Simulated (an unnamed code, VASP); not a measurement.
# One calculation of V2N3, two programs

INCAR

```
PREC = Accurate ; ENCUT = 520
EDIFF = 1E-7 ; ISMEAR = 0
SIGMA = 0.15 ; LREAL = False
LASPH = True ; NELM = 80
ALGO = Normal ; ISIF = 2
LWAVE = False ; LCHARG = True
GGA = PS ; LELF = True
LVHAR = True ; NBANDS = 28
```

KPOINTS

```
regular mesh
0
Gamma
  18 18 8
```

File POSCAR:

```
V2N3
1.0
    2.7797869938      0.0000000000      0.0000000000
   -1.3898934969      2.4073661537      0.0000000000
    0.0000000000      0.0000000000      6.1963538749
V N
2 3
Direct
    0.6666666667      0.3333333333      0.3021155180
    0.3333333333      0.6666666667      0.6978844820
    0.0000000000      0.0000000000      0.5100865769
    0.0000000000      0.0000000000      0.1175264884
    0.0000000000      0.0000000000      0.9026466654
```

Input for the unnamed code:

```yaml
crystal:
  lattice:
    - [2.7797869938, 0.0, 0.0]
    - [-1.3898934969, 2.4073661537, 0.0]
    - [0.0, 0.0, 6.1963538749]
  atoms:
    - { symbol: V, position: [0.6666666667, 0.3333333333, 0.302115518] }
    - { symbol: V, position: [0.3333333333, 0.6666666667, 0.697884482] }
    - { symbol: "N", position: [0.0, 0.0, 0.5100865769] }
    - { symbol: "N", position: [0.0, 0.0, 0.1175264884] }
    - { symbol: "N", position: [0.0, 0.0, 0.9026466654] }
basis:
  ecutwfc: 420
kpoints:
  mp_grid: { grid: [18, 18, 8] }
hamiltonian:
  xc: pbesol
scf:
  occupations: { method: gaussian, width: 0.15 }
output:
  forces: true
  stress: true
  eigenvalues: true
```

Change from the starting cell: all N atoms moved +0.062 Å, as atom 3 along Cartesian [0 0 1].

Alike in both runs: task single point; functional PBEsol; k mesh 18 × 18 × 8; occupations gaussian, width 0.15 eV; no spin polarisation.

|  | VASP | unnamed code |
| --- | --- | --- |
| version | VASP 6.6.1 | unnamed code |
| potentials or method | VASP PAW PBE potentials, release 64 (V_sv, N) | scalar-relativistic, plane waves, PAW |
| plane-wave cutoff (eV) | 520 | 420 |
| valence electrons in the cell | 41 | 41 |

The unnamed code gave:

```
gap on the k mesh at the Fermi level (eV)       : none
pressure (GPa)                                  : 1.1
largest component of the traceless stress (GPa) : 0.62
rms of the force components (eV/Å)              : 0.824
```

Question: Which values does VASP return?

Answer: gap on the k mesh at the Fermi level (eV): none; pressure (GPa): 1.9; largest component of the traceless stress (GPa): 0.18; rms of the force components (eV/Å): 0.828.

Atom by atom the forces differ by 0.025 eV/Å (rms over components). A gap of «none» marks a metal or a gap that the smearing closes.

Caveats: the PAW data sets were made with another functional, which shifts forces and pressure a little (VASP); the run has no spin polarisation.

Cost of the runs:

- unnamed code: 26 s of wall time on 1 thread of a virtual AMD Turin (Zen 5), started by `dft run input.yaml --threads 1 --pin off --max-ram 2560MiB --backend cpu --events-out ev --progress --plain --runs-dir out`.

Each run was timed once on a shared host, so it is rough. A time includes anything else that the run computed. The unnamed code was a development build.
